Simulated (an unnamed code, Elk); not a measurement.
Code against code: InHg (R-3m)

```xyz
2
Lattice="1.7960 1.0369 4.3573 -1.7960 1.0369 4.3573 0.0000 -2.0738 4.3573" Properties=species:S:1:pos:R:3 pbc="T T T"
In    0.0000    0.0000    6.5360
Hg    0.0000    0.0000    0.0000
```

Cell and positions are as listed in the database, not relaxed. Both programs use LDA, scalar-relativistic bands, a 10×10×10 mesh for the density and a 16×16×16 mesh for the levels. Elk 11.2.3 with local patches: APW+lo, RKmax 7.5, extra and conduction local orbitals on the fine mesh. The unnamed code: LAPW with a basis error target of 1 meV/atom.

(1) How do the interband spectra along x compare, as means of ε₂ over windows of 3 eV (independent particles; Gaussian lines of σ = 0.15 eV in the unnamed code, Lorentzian lines of half width 0.14 eV in Elk)?

(2) And the Drude plasma energy along x?

Results:

(1) 

```tsv
window (eV)	Elk	unnamed code	unnamed code/Elk
3 to 6	3.79	3.70	0.98
6 to 9	1.07	1.01	0.95
9 to 12	0.85	0.84	0.98
12 to 15	0.73	0.71	0.98
15 to 18	1.02	1.04	1.02
```

Lorentzian tails move some weight between windows, most of all next to a gap or a strong peak.

(2) Elk's sum at the mesh points (smearing 0.14 eV) gives 8.91 eV, the unnamed code's at the mesh points (smearing 0.027 eV) 8.55 eV, and a sum over the unnamed code's slopes with each state quadratic over its cell 9.20 eV. Sums at mesh points hang on mesh and smearing, so their spread is mostly sampling and not basis.

Limits of these numbers: no spin-orbit coupling on heavy atoms; filled d bands lie too high at this level, so their transitions start too early; these sums move with the mesh, by several per cent and more for small sheets.

Wall-clock times with 2 atoms in the input: LDA band structure in the unnamed code, 3.1 min on one thread of Intel Xeon 6975P-C (Granite Rapids). The times give a sense of scale. The hosts were shared, and the unnamed code was a development build.
